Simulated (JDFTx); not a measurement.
# MnAu (P4/mmm) in JDFTx: notebook

One crystal, MnAu, is run at these levels: PBE, PBEsol; tasks: single point.

Everything below comes from runs of JDFTx 1.7.0 (patched build). Logs are shortened: lines on timing, memory, paths and dates and some standing lists are left out, and cuts for length are marked. The log counts tension as positive stress, the text compression.

### 1 Starting point

Symmetry: P4/mmm, No. 123, tetragonal system. The conventional cell has a = 3.189 Å, b = 3.189 Å, c = 3.310 Å, α = 90.00°, β = 90.00°, γ = 90.00°. Au (site symmetry 4/mmm) is surrounded by 8 Mn at 2.80 Å and 4 Au at 3.19 Å. Around Mn (site symmetry 4/mmm) lie 8 Au at 2.80 Å and 4 Mn at 3.19 Å.

The cell comes from a database or a generator and needn't be the stable form of this composition.

### 2 Single point, PBE, collinear spin, ferromagnetic start

Input file MnAu.in:

```
lattice \
    6.0258169367     0.0000000000     0.0000000000 \
    0.0000000000     6.0258169367     0.0000000000 \
    0.0000000000     0.0000000000     6.2547345800
coords-type Lattice
ion Au     0.0000000000     0.0000000000     0.0000000000 1
ion Mn     0.5000000000     0.5000000000     0.5000000000 1

ion-species pseudo/Au.upf
ion-species pseudo/Mn.upf
elec-cutoff 48 384
elec-ex-corr gga-PBE
kpoint-folding 8 8 8
elec-smearing Fermi 0.0018374661
elec-n-bands 26
spintype z-spin
initial-magnetic-moments Mn 4
elec-initial-magnetization 4 no
electronic-SCF nIterations 100 energyDiffThreshold 1e-09
electronic-minimize nIterations 30 energyDiffThreshold 1e-7
converge-empty-states yes
forces-output-coords Cartesian

dump-name run.$VAR
dump End Ecomponents EigStats BandEigs Kpoints Forces Stress ElecDensity Dtot
```

Potentials or basis: PseudoDojo-SR-PBE-0.5-standard.

Started as:

```sh
jdftx -c 1 -i MnAu.in -o MnAu.out
```

What it wrote:

```text
*************** JDFTx 1.7.0 (patched build) ***************

Input parsed successfully to the following command list (including defaults):
[... the input with its defaults ...]

---------- Setting up symmetries ----------

Found 16 point-group symmetries of the bravais lattice
Found 16 space-group symmetries with basis
Applied RMS atom displacement 0 bohrs to make symmetries exact.

---------- Initializing the Grid ----------
R =
[      6.02582            0            0  ]
[            0      6.02582            0  ]
[            0            0      6.25473  ]
unit cell volume = 227.112
G =
[    1.04271          0          0  ]
[          0    1.04271          0  ]
[          0          0    1.00455  ]
Minimum fftbox size, Smin = [  56  56  56  ]
Chosen fftbox size, S = [  56  56  56  ]

---------- Initializing tighter grid for wavefunction operations ----------
R =
[      6.02582            0            0  ]
[            0      6.02582            0  ]
[            0            0      6.25473  ]
unit cell volume = 227.112
G =
[    1.04271          0          0  ]
[          0    1.04271          0  ]
[          0          0    1.00455  ]
Minimum fftbox size, Smin = [  40  40  40  ]
Chosen fftbox size, S = [  40  40  40  ]

---------- Exchange Correlation functional ----------
Initalized PBE GGA exchange.
Initalized PBE GGA correlation.

---------- Setting up pseudopotentials ----------
Width of ionic core gaussian charges (only for fluid interactions / plotting) set to 0

Reading pseudopotential file 'pseudo/Au.upf':
  'Au' pseudopotential, 'PBE' functional
  Generated using ONCVPSP code by D. R. Hamann
  19 valence electrons, 4 orbitals, 7 projectors, 1001 radial grid points, with lMax = 3
    5S    l: 0   occupation:  2.0   eigenvalue: -3.982491
    5P    l: 1   occupation:  6.0   eigenvalue: -2.196962
    5D    l: 2   occupation: 10.0   eigenvalue: -0.252734
    6S    l: 0   occupation:  1.0   eigenvalue: -0.211760
  Core radius for overlap checks: 1.57 bohrs.

Reading pseudopotential file 'pseudo/Mn.upf':
  'Mn' pseudopotential, 'PBE' functional
  Generated using ONCVPSP code by D. R. Hamann
  15 valence electrons, 4 orbitals, 6 projectors, 1001 radial grid points, with lMax = 2
    3S    l: 0   occupation:  2.0   eigenvalue: -3.156011
    3P    l: 1   occupation:  6.0   eigenvalue: -2.006265
    3D    l: 2   occupation:  5.0   eigenvalue: -0.248833
    4S    l: 0   occupation:  2.0   eigenvalue: -0.187687
  Core radius for overlap checks: 1.55 bohrs.

Initialized 2 species with 2 total atoms.

Folded 1 k-points by 8x8x8 to 512 k-points.

---------- Setting up k-points, bands, fillings ----------
Reduced to 75 k-points under symmetry.
Computing the number of bands and number of electrons
Calculating initial fillings.
nElectrons:  34.000000   nBands: 26   nStates: 150

----- Setting up reduced wavefunction bases (one per k-point) -----
average nbasis = 3607.150 , ideal nbasis = 3607.419

---------- Setting up ewald sum ----------
Optimum gaussian width for ewald sums = 2.168463 bohr.
Real space sum over 1331 unit cells with max indices [  5  5  5  ]
Reciprocal space sum over 2197 terms with max indices [  6  6  6  ]

---------- Allocating electronic variables ----------
Initializing wave functions:  linear combination of atomic orbitals
Note: number of bands (26) exceeds available atomic orbitals (20)
Au pseudo-atom occupations:   s ( 2 1 )  p ( 6 )  d ( 10 )
Mn (M=4) pseudo-atom majority spin occupations:   s ( 1 0.5 )  p ( 3 )  d ( 5 )
Mn (M=4) pseudo-atom minority spin occupations:   s ( 1 0 )  p ( 3 )  d ( 1.5 )
	FillingsUpdate:  mu: +1.736156778  nElectrons: 34.000000  magneticMoment: [ Abs: 0.52458  Tot: +0.52432 ]
LCAOMinimize: Iter:   0  F: -225.3298612087926927  |grad|_K:  2.238e-02  alpha:  1.000e+00
	FillingsUpdate:  mu: +0.753549578  nElectrons: 34.000000  magneticMoment: [ Abs: 3.41175  Tot: +3.41023 ]
LCAOMinimize: Iter:   1  F: -241.0137226221224864  |grad|_K:  6.888e-03  alpha:  3.219e-01  linmin:  1.177e-01  cgtest: -9.115e-01
LCAOMinimize: 	Bad step direction: g.d > 0.
[... 29 lines of inner loops ...]
LCAOMinimize: Iter:  12  F: -241.7536748129720365  |grad|_K:  1.381e-06  alpha:  4.252e-01  linmin:  3.346e-05  cgtest: -7.006e-04
	FillingsUpdate:  mu: +0.652666761  nElectrons: 34.000000  magneticMoment: [ Abs: 4.22272  Tot: +4.12207 ]
LCAOMinimize: Iter:  13  F: -241.7536748577887238  |grad|_K:  4.815e-07  alpha:  4.632e-01  linmin: -6.613e-05  cgtest:  3.109e-03
LCAOMinimize: Converged (|Delta F|<1.000000e-06 for 2 iters).

-------- Electronic minimization -----------
Will mix electronic density at each iteration.
	FillingsUpdate:  mu: +0.652666761  nElectrons: 34.000000  magneticMoment: [ Abs: 4.22272  Tot: +4.12207 ]
	FillingsUpdate:  mu: +0.636251571  nElectrons: 34.000000  magneticMoment: [ Abs: 4.22272  Tot: +4.12207 ]
SCF: Cycle:  0   F: -241.794620882873119   dF: -4.095e-02   |Residual|: 7.844e-02   |deigs|: 8.239e-02
	FillingsUpdate:  mu: +0.625171880  nElectrons: 34.000000  magneticMoment: [ Abs: 4.31747  Tot: +4.15105 ]
SCF: Cycle:  1   F: -241.797617201727405   dF: -2.996e-03   |Residual|: 4.622e-02   |deigs|: 1.770e-02
	FillingsUpdate:  mu: +0.628750446  nElectrons: 34.000000  magneticMoment: [ Abs: 4.30550  Tot: +4.14726 ]
SCF: Cycle:  2   F: -241.801092017339784   dF: -3.475e-03   |Residual|: 1.273e-02   |deigs|: 7.277e-03
	FillingsUpdate:  mu: +0.628461179  nElectrons: 34.000000  magneticMoment: [ Abs: 4.32330  Tot: +4.16434 ]
SCF: Cycle:  3   F: -241.801128753360302   dF: -3.674e-05   |Residual|: 4.023e-03   |deigs|: 9.064e-04
	FillingsUpdate:  mu: +0.628419575  nElectrons: 34.000000  magneticMoment: [ Abs: 4.33398  Tot: +4.16962 ]
SCF: Cycle:  4   F: -241.801132250303738   dF: -3.497e-06   |Residual|: 1.478e-03   |deigs|: 2.182e-04
	FillingsUpdate:  mu: +0.628327071  nElectrons: 34.000000  magneticMoment: [ Abs: 4.33420  Tot: +4.17021 ]
SCF: Cycle:  5   F: -241.801132912803752   dF: -6.625e-07   |Residual|: 5.720e-04   |deigs|: 1.227e-04
	FillingsUpdate:  mu: +0.628310007  nElectrons: 34.000000  magneticMoment: [ Abs: 4.33345  Tot: +4.17006 ]
SCF: Cycle:  6   F: -241.801132959483255   dF: -4.668e-08   |Residual|: 2.447e-04   |deigs|: 2.499e-05
	FillingsUpdate:  mu: +0.628315682  nElectrons: 34.000000  magneticMoment: [ Abs: 4.33338  Tot: +4.16984 ]
SCF: Cycle:  7   F: -241.801132990902573   dF: -3.142e-08   |Residual|: 5.615e-05   |deigs|: 2.510e-05
	FillingsUpdate:  mu: +0.628317397  nElectrons: 34.000000  magneticMoment: [ Abs: 4.33348  Tot: +4.16982 ]
SCF: Cycle:  8   F: -241.801132994624368   dF: -3.722e-09   |Residual|: 1.779e-05   |deigs|: 1.427e-05
	FillingsUpdate:  mu: +0.628317730  nElectrons: 34.000000  magneticMoment: [ Abs: 4.33349  Tot: +4.16984 ]
SCF: Cycle:  9   F: -241.801132995832518   dF: -1.208e-09   |Residual|: 1.044e-05   |deigs|: 1.215e-05
	FillingsUpdate:  mu: +0.628318281  nElectrons: 34.000000  magneticMoment: [ Abs: 4.33350  Tot: +4.16984 ]
SCF: Cycle: 10   F: -241.801132996255177   dF: -4.227e-10   |Residual|: 3.098e-06   |deigs|: 1.230e-05
	FillingsUpdate:  mu: +0.628318383  nElectrons: 34.000000  magneticMoment: [ Abs: 4.33350  Tot: +4.16984 ]
SCF: Cycle: 11   F: -241.801132996411638   dF: -1.565e-10   |Residual|: 2.050e-06   |deigs|: 5.637e-05
SCF: Converged (|Delta E|<1.000000e-09 for 2 iters).

Setting wave functions to eigenvectors of Hamiltonian
Converging empty states (this may take a while): |deigs|: 1.120e-04

# Stress tensor in Cartesian coordinates [Eh/a0^3]:
[  2.33421e-05            0            0  ]
[            0  2.33421e-05            0  ]
[            0            0   3.6708e-05  ]

# Ionic positions in lattice coordinates:
ion Au   0.000000000000000   0.000000000000000   0.000000000000000 1
ion Mn   0.500000000000000   0.500000000000000   0.500000000000000 1

# Forces in Cartesian coordinates:
force Au   0.000000000000000   0.000000000000000   0.000000000000000 1
force Mn   0.000000000000000  -0.000000000000000   0.000000000000000 1

# Energy components:
   Eewald =     -173.7120500174186191
       EH =       55.7765769905487261
     Eloc =     -180.8682044564358762
      Enl =       -4.8504402573895904
      Exc =      -44.3945736178215498
 Exc_core =       15.3213968101163953
       KE =       90.9265297249778541
-------------------------------------
     Etot =     -241.8007648234226963
       TS =        0.0003681729889285
-------------------------------------
        F =     -241.8011329964116385

IonicMinimize: Iter:   0  F: -241.801132996411638  |grad|_K:       -nan
IonicMinimize: None of the convergence criteria satisfied after 0 iterations.

#--- Lowdin population analysis ---
# oxidation-state Au +0.018
# magnetic-moments Au +0.063
# oxidation-state Mn +0.442
# magnetic-moments Mn +4.179

Dumping 'run.eigStats' ...
	eMin: -3.271100 at state 0 ( [ +0.000000 +0.000000 +0.000000 ] spin 1 )
	HOMO: +0.627778 at state 118 ( [ +0.125000 +0.500000 +0.375000 ] spin -1 )
	mu  : +0.628319
	LUMO: +0.628373 at state 136 ( [ +0.375000 +0.375000 +0.125000 ] spin -1 )
	eMax: +1.279562 at state 122 ( [ +0.250000 +0.250000 +0.250000 ] spin -1 )
	HOMO-LUMO gap: +0.000595
	Optical gap  : +0.009478 at state 113 ( [ +0.125000 +0.375000 +0.375000 ] spin -1 )
Done!
```

It took 6.7 min on 1 thread of Intel Xeon Platinum 8488C (Sapphire Rapids), shared host; peak memory 0.63 GiB.

What came out:

* Free energy: -6579.7440 eV
* Pressure: -0.8 GPa
* Band gap on the k mesh: none (metal or under the smearing width)
* Net moment: 4.17 μB per cell
* Absolute moment: 4.33 μB per cell
* Site moments: Au +0.06; Mn +4.18 μB

Stress tensor (GPa, compression positive):
```
-0.69  0.00  0.00
 0.00 -0.69  0.00
 0.00  0.00 -1.08
```

Spin-orbit coupling is left out, which matters for the levels of Au.

### 3 Single point, PBEsol, collinear spin, ferromagnetic start (atoms moved at random, drawn with an rms of 0.05 Å)

MnAu.in, as its differences from that of step 2:

```diff
@@ -5,4 +5,4 @@
 coords-type Lattice
-ion Au     0.0000000000     0.0000000000     0.0000000000 1
-ion Mn     0.5000000000     0.5000000000     0.5000000000 1
+ion Au    -0.0184080000    -0.0064360000     0.0100240000 1
+ion Mn     0.4989240000     0.5015910000     0.5034320000 1
 
@@ -11,3 +11,3 @@
 elec-cutoff 48 384
-elec-ex-corr gga-PBE
+elec-ex-corr gga-PBEsol
 kpoint-folding 8 8 8
```

Potentials or basis: PseudoDojo-SR-PBEsol-0.4.1-standard with smoothed tails.

Started as:

```sh
jdftx -c 1 -i MnAu.in -o MnAu.out
```

What it wrote:

```text
*************** JDFTx 1.7.0 (patched build) ***************

Input parsed successfully to the following command list (including defaults):
[... the input with its defaults ...]

---------- Setting up symmetries ----------

Found 16 point-group symmetries of the bravais lattice
Found 1 space-group symmetries with basis
Applied RMS atom displacement 0 bohrs to make symmetries exact.

---------- Initializing the Grid ----------
R =
[      6.02582            0            0  ]
[            0      6.02582            0  ]
[            0            0      6.25473  ]
unit cell volume = 227.112
G =
[    1.04271          0          0  ]
[          0    1.04271          0  ]
[          0          0    1.00455  ]
Minimum fftbox size, Smin = [  56  56  56  ]
Chosen fftbox size, S = [  56  56  56  ]

---------- Initializing tighter grid for wavefunction operations ----------
R =
[      6.02582            0            0  ]
[            0      6.02582            0  ]
[            0            0      6.25473  ]
unit cell volume = 227.112
G =
[    1.04271          0          0  ]
[          0    1.04271          0  ]
[          0          0    1.00455  ]
Minimum fftbox size, Smin = [  40  40  40  ]
Chosen fftbox size, S = [  40  40  40  ]

---------- Exchange Correlation functional ----------
[... 78 lines left out ...]
SCF: Cycle:  6   F: -241.806894004717776   dF: -3.800e-08   |Residual|: 2.329e-04   |deigs|: 2.679e-05
	FillingsUpdate:  mu: +0.621195561  nElectrons: 34.000000  magneticMoment: [ Abs: 4.29205  Tot: +4.15370 ]
SCF: Cycle:  7   F: -241.806894032554197   dF: -2.784e-08   |Residual|: 5.487e-05   |deigs|: 2.461e-05
	FillingsUpdate:  mu: +0.621197597  nElectrons: 34.000000  magneticMoment: [ Abs: 4.29213  Tot: +4.15367 ]
SCF: Cycle:  8   F: -241.806894036360973   dF: -3.807e-09   |Residual|: 1.866e-05   |deigs|: 1.553e-05
	FillingsUpdate:  mu: +0.621198161  nElectrons: 34.000000  magneticMoment: [ Abs: 4.29212  Tot: +4.15368 ]
SCF: Cycle:  9   F: -241.806894037574324   dF: -1.213e-09   |Residual|: 9.860e-06   |deigs|: 1.300e-05
	FillingsUpdate:  mu: +0.621198664  nElectrons: 34.000000  magneticMoment: [ Abs: 4.29213  Tot: +4.15368 ]
SCF: Cycle: 10   F: -241.806894037970409   dF: -3.961e-10   |Residual|: 2.756e-06   |deigs|: 1.125e-05
	FillingsUpdate:  mu: +0.621198679  nElectrons: 34.000000  magneticMoment: [ Abs: 4.29213  Tot: +4.15368 ]
SCF: Cycle: 11   F: -241.806894038130793   dF: -1.604e-10   |Residual|: 2.091e-06   |deigs|: 3.292e-05
SCF: Converged (|Delta E|<1.000000e-09 for 2 iters).

Setting wave functions to eigenvectors of Hamiltonian
Converging empty states (this may take a while): |deigs|: 1.266e-04

# Stress tensor in Cartesian coordinates [Eh/a0^3]:
[  0.000244974 -3.25077e-06  3.11416e-06  ]
[ -3.25077e-06  0.000242249  1.48201e-06  ]
[  3.11416e-06  1.48201e-06  0.000255799  ]

# Ionic positions in lattice coordinates:
ion Au  -0.018408000000000  -0.006436000000000   0.010024000000000 1
ion Mn   0.498924000000000   0.501591000000000   0.503432000000000 1

# Forces in Cartesian coordinates:
force Au   0.003575337525925   0.001669660930239  -0.001560418337175 1
force Mn  -0.003573764415319  -0.001667169838903   0.001567262382219 1

# Energy components:
   Eewald =     -173.6741409723218794
       EH =       55.6751090154316017
     Eloc =     -180.6091471612881776
      Enl =       -5.1028045495693437
      Exc =      -43.2759624304948076
 Exc_core =       14.3952909201462216
       KE =       90.7851390459219374
-------------------------------------
     Etot =     -241.8065161321744085
       TS =        0.0003779059563844
-------------------------------------
        F =     -241.8068940381307925

IonicMinimize: Iter:   0  F: -241.806894038130793  |grad|_K:  2.450e-03
IonicMinimize: None of the convergence criteria satisfied after 0 iterations.

#--- Lowdin population analysis ---
# oxidation-state Au +0.031
# magnetic-moments Au +0.067
# oxidation-state Mn +0.434
# magnetic-moments Mn +4.153

Dumping 'run.eigStats' ...
	eMin: -3.279103 at state 0 ( [ +0.000000 +0.000000 +0.000000 ] spin 1 )
	HOMO: +0.621098 at state 236 ( [ +0.500000 +0.125000 -0.375000 ] spin 1 )
	mu  : +0.621199
	LUMO: +0.622350 at state 339 ( [ +0.125000 -0.375000 -0.375000 ] spin -1 )
	eMax: +1.272742 at state 380 ( [ +0.250000 +0.250000 -0.250000 ] spin -1 )
	HOMO-LUMO gap: +0.001252
	Optical gap  : +0.005064 at state 453 ( [ +0.375000 +0.375000 -0.125000 ] spin -1 )
Done!
```

Wall time 15 min (1 thread of Intel Xeon 6975P-C (Granite Rapids), shared host); peak memory 2 GiB.

What came out:

* Free energy: -6579.9008 eV
* Pressure: -7.3 GPa
* Largest force: 0.218 eV/Å
* Band gap on the k mesh: none (metal or under the smearing width)
* Net moment: 4.15 μB per cell
* Absolute moment: 4.29 μB per cell
* Site moments: Au +0.07; Mn +4.15 μB

Forces on the atoms (eV/Å):
```
Au   0.184  0.086 -0.080
Mn  -0.184 -0.086  0.081
```
